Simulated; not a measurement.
# Si: one atom moved over a plane

These are results of DFT LDA, scalar-relativistic, plane waves, PAW, not measurements. The runs took a 420 eV cutoff, a Γ-centred 24×24×10 mesh and Gaussian smearing (0.15 eV). No spin polarisation. Energies are free energies at this smearing, counted from the undisturbed cell; pressure is positive in compression.

Reference structure (as given, not relaxed at this level; it stands at -0.3 GPa; this form isn't the usual structure):

```xyz
2
Lattice="2.6656 0.0000 0.0000 -1.3328 2.3085 0.0000 0.0000 0.0000 4.5063" Properties=species:S:1:pos:R:3 pbc="T T T"
Si    0.0000    1.5390    1.1266
Si    1.3328    0.7695    3.3797
```

Atom 1 (Si) is moved by p along (1.000, 0.000, 0.000) and q along (0.000, 0.000, 1.000) (Å), all else fixed. Points are written (p, q).

p was sampled at -0.300, -0.150, 0.000, 0.150, 0.300 and q at -0.300, -0.150, 0.000, 0.150, 0.300.

Question: Where on the computed points is the energy highest, and how high?

Answer: At (-0.300, -0.300), (-0.300, 0.300), (0.300, -0.300), (0.300, 0.300): 0.20 eV/cell.

Question: Away from (0, 0), which computed point is lowest?

Answer: (-0.300, 0.000), (0.300, 0.000): -0.02 eV/cell.

The map, in eV/cell:

```
 p \ q  -0.300  -0.150  0.000  0.150  0.300
-0.300    0.20    0.03  -0.02   0.03   0.20
-0.150    0.19    0.04  -0.01   0.04   0.19
 0.000    0.19    0.04   0.00   0.04   0.19
 0.150    0.19    0.04  -0.01   0.04   0.19
 0.300    0.20    0.03  -0.02   0.03   0.20
```

Cost: 9 of the runs behind this (LDA single point; inputs of 2 atoms) took 13 s to 2.1 min of wall time each (median 52 s), on one thread of Intel Xeon at 2.5 GHz (Skylake/Cascade Lake). Launch command: `dft run input.yaml --threads 1 --pin off --max-ram 2560MiB --backend cpu --events-out ev --progress --plain --runs-dir out`. The hosts were shared, so the times are rough. The program was a development build.
